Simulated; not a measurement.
An 8-atom cell of SnF₃ started from a crystallographic database, relaxed with r2SCAN+rVV10. It is cubic, Fm-3m (No. 225); a = 8.673 Å in the conventional setting, 20.39 Å³ an atom. Sn is surrounded by 6 F at 2.36 Å; Sn is surrounded by 6 F at 1.98 Å; F is surrounded by 2 Sn at 1.98–2.36 Å.

```
CELL_PARAMETERS angstrom
0.00000 4.33642 4.33642
4.33642 0.00000 4.33642
4.33642 4.33642 0.00000
ATOMIC_POSITIONS crystal
Sn 0.00000 0.00000 0.00000
Sn 0.50000 0.50000 0.50000
F 0.72787 0.27213 0.27213
F 0.27213 0.72787 0.27213
F 0.27213 0.72787 0.72787
F 0.72787 0.27213 0.72787
F 0.27213 0.27213 0.72787
F 0.72787 0.72787 0.27213
```

The questions ask for values computed with a PAW code on this geometry. (Simulation; no magnetic order is allowed.)

Given (6×6×6 mesh): With PBE the valence top lies at X and the conduction bottom at L, 2.92 eV higher; the smallest vertical gap, at L, is 3.48 eV.

**Question.** What does PBE+SOC give for the gap (6×6×6 mesh)?

**Answer.** The PBE+SOC gap is indirect, 2.91 eV (X to L), below the direct gap of 3.46 eV at L. The gap differs by -0.01 eV from PBE's.

**Question.** Estimate the gap with r2SCAN on 6×6×6.

**Answer.** With r2SCAN the valence top lies at X and the conduction bottom at L, 3.31 eV higher; the smallest vertical gap, at L, is 3.83 eV. The gap differs by +0.39 eV from PBE's.

**Question.** Estimate the gap with HSE06 on 4×4×4.

**Answer.** HSE06 gives an indirect gap of 4.06 eV, from X to L; the least direct gap is 4.62 eV at L. The gap differs by +1.14 eV from PBE's.

**Question.** Estimate the gap with PBE0 on 4×4×4.

**Answer.** The PBE0 gap is indirect, 4.79 eV (X to L), below the direct gap of 5.35 eV at L. The gap differs by +1.87 eV from PBE's.

**Question.** How strongly does the crystal screen a field with clamped ions (r2SCAN)?

**Answer.** The clamped-ion dielectric constant comes out as 2.44 in all directions. Born charges, averaged over directions: Sn +3.23 to +4.29, F -1.25 e. The program notes that the ground state's band table doesn't vouch for all the bands that the response reads.

**Question.** What do these levels agree on?

**Answer.** Taking G0W0@PBE (486 empty bands, 120 eV, 4×4×4), 5.27 eV, as the yardstick (a computed one, not at the basis limit), PBE0 comes nearest, -0.48 eV off. The others: HSE06 -1.21, r2SCAN -1.96, PBE -2.35 eV. The yardstick's own error is a tenth of an eV or more. r2SCAN covers 34 % of the step from PBE to HSE06. For gaps to 0.1 eV, spin-orbit coupling (up to 0.02 eV here) can be left out. Among these functionals the gap stays indirect.

Only the levels marked +SOC include spin-orbit coupling.

The meshes of the hybrids are coarse, so their gaps aren't converged to the digits shown.
